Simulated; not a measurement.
**Ti₂AlC (P6_3/mmc) under several functionals**

Plane-wave DFT with scalar-relativistic PAW potentials. The same structure was relaxed (cell and atoms, symmetry kept) in separate runs at each level. Whether it is the stable form of this composition wasn't checked. No spin polarisation.

| level | cutoff (eV) | k mesh | V (Å³/atom) | a (Å) | c (Å) | B0 (GPa) |
| --- | --- | --- | --- | --- | --- | --- |
| LDA | 420 | 12×12×4 | 13.293 | 3.015 | 13.512 | – |
| PBE+D3(BJ) | 420 | 12×12×4 | 13.482 | 3.030 | 13.565 | – |
| r2SCAN | 500 | 12×12×4 | 13.858 | 3.055 | 13.718 | 146 |
| PBE | 420 | 12×12×4 | 13.989 | 3.066 | 13.744 | – |

**Question.** Where does PBEsol (420 eV, k mesh 12×12×4) fall?

**Answer.** V (Å³/atom) 13.624, a (Å) 3.038, c (Å) 13.637, B0 (GPa) 145. Its volume is between those of PBE+D3(BJ) and r2SCAN. The usual order of volumes, LDA < PBEsol < PBE, holds here (13.293, 13.624, 13.989 Å³/atom). As a rule LDA overbinds; PBEsol, built on the gradient expansion of slowly varying densities, lies between LDA and PBE; PBE's stronger gradient term for exchange weakens bonds. Adding D3 to PBE changes the volume by -3.6 %; the term is attractive, so it pulls cells in. In metals the pairwise form ignores screening by the conduction electrons, so it can pull in too far. r2SCAN lies 0.9 % under PBE in volume. B0 goes from 145.4 to 145.9 GPa as the volume grows by 1.7 %; on one curve with B' = 4.2 the volume alone, B ∝ V^(−B'), would give 135.3 GPa, and the rest of the difference is the functional's own stiffness.

Timing: 20 of the runs behind this (inputs of 8 atoms) needed 19 to 99 s of wall time each (median 50 s), on 2 threads of various Arm Neoverse and Intel Xeon processors. For example: PBEsol fixed-volume relaxation (7 runs), 35 to 41 s each; PBE cell relaxation, 46 s; r2SCAN cell relaxation, 51 s; r2SCAN fixed-volume relaxation (7 runs), 57 to 99 s each. The times give a sense of scale, and aren't a controlled comparison. The hosts were shared, and the program was a development build.
